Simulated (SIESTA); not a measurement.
Crystal: Nb2O5.

```xyz
7
Lattice="3.0911 -2.6263 0.0000 3.0911 2.6263 0.0000 -2.8002 0.0000 5.1307" Properties=species:S:1:pos:R:3 pbc="T T T"
Nb    0.3465    0.2069    1.5139
Nb    3.0355    0.2069    3.6169
O     2.5758    1.1251    1.8149
O     4.9876    0.3203    0.1850
O    -1.6056    0.3203    4.9458
O     0.8062    1.1251    3.3158
O     1.6910   -1.1406    2.5654
```

The cell comes from a database or a generator and needn't be the stable form of this composition.

Base run:

```yaml
Program: SIESTA 5.4.2
Functional: PBE
Potentials_or_basis: PseudoDojo 0.4 standard (PBE files)
Basis: DZP (energy shift 0.003 Ry; two zetas on semicore shells)
Grid_cutoff: 800 Ry
Energy_shift: 0.003 Ry
k_mesh: 7 × 7 × 5
Occupations: fermi-dirac, width 0.05 eV
Spin: no spin polarisation
```

Its results: band gap on the k mesh 1.82 eV, indirect (least direct gap 2.26 eV); pressure 0.9 GPa; largest force 0.243 eV/Å.

Question: The run is repeated on the same cell with these changes: functional from PBE to LDA; potentials or basis from PseudoDojo 0.4 standard (PBE files) to PseudoDojo 0.4 standard (LDA files). What comes out?

Answer: Band gap on the k mesh 1.77 eV, indirect (least direct gap 2.22 eV); pressure -10.2 GPa; largest force 0.222 eV/Å.

Caveats: the basis of atomic orbitals isn't converged, which shifts pressures, moduli and gaps; an odd mesh through Γ misses points on the zone boundary, where band edges often lie (some runs).

Wall times with 7 atoms in the input: PBE single point, 2.4 min on one thread of Arm Neoverse V2; LDA band structure, 2.6 min on one thread of Arm Neoverse V1. Launch command of the longer: `siesta < Nb2O5.fdf > Nb2O5.out 2>&1`. Each time covers all that its run computed. The hosts were shared, so the times are rough.
